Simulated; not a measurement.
CrSiTe3:

```
Te Cr Si
1.0
     3.41526    1.97180    7.25768
    -3.41526    1.97180    7.25768
     0.00000   -3.94360    7.25768
Te Cr Si
6 2 2
Direct
  0.43975 0.07765 0.72118
  0.07765 0.72118 0.43975
  0.72118 0.43975 0.07765
  0.27882 0.56025 0.92235
  0.92235 0.27882 0.56025
  0.56025 0.92235 0.27882
  0.66619 0.66619 0.66619
  0.33381 0.33381 0.33381
  0.05220 0.05220 0.05220
  0.94780 0.94780 0.94780
```

The cell is a database's computed one.

Alike in all runs: program unnamed; functional PBEsol; potentials or basis built-in PAW; cutoff 420 eV (not typed: the program's choice for these potentials); k mesh 4 × 4 × 4; occupations fermi-dirac, width 0.05 eV.

The same cell was started in several ways:

```tsv
start	free energy over the lowest (meV/atom)	net moment (μB)	site or absolute moments (μB)	gap
collinear spin, ferromagnetic start of up to 4.5 μB; fixed moment 9	213.3	9.00	Te +0.06; Cr +3.44; Si +0.07	-
collinear spin, ferromagnetic start of up to 3 μB; fixed moment 6	0.0	6.00	Te -0.07; Cr +3.07; Si +0.02	-
collinear spin, ferromagnetic start of up to 0.75 μB; fixed moment 1.5	242.9	1.50	Te -0.04; Cr +0.98; Si -0.01	-
collinear spin, ferromagnetic start of up to 6 μB; fixed moment 12	536.1	12.00	Te +0.19; Cr +3.81; Si +0.12	-
collinear spin, ferromagnetic start of up to 3.75 μB; fixed moment 7.5	88.4	7.50	Te -0.00; Cr +3.25; Si +0.05	-
collinear spin, ferromagnetic start of up to 1.5 μB; fixed moment 3	174.0	3.00	Te -0.09; Cr +1.99; Si -0.02	-
collinear spin, ferromagnetic start of up to 2.25 μB; fixed moment 4.5	73.9	4.50	Te -0.09; Cr +2.67; Si -0.01	-
collinear spin, program default start; fixed moment 0	275.5	0.00	-	-
```

All polarised runs hold their moment fixed, so the table maps the energy against it. A still lower state may exist.

Caveats: the total moment is fixed, so each spin has its own Fermi level; forces of over 1 eV/Å show positions far from the minimum, so gaps and moduli don't describe the material at rest (some runs).

Cost: 8 timed runs behind this (PBEsol single point; inputs of 10 atoms) took 10 to 22 s of wall time each (median 20 s), on 4 threads of Arm Neoverse V1. Launch command: `dft run input.yaml --threads 4 --pin off --max-ram 11264MiB --backend cpu --events-out ev --progress --plain --runs-dir out`. The hosts were shared, and the program was a development build.
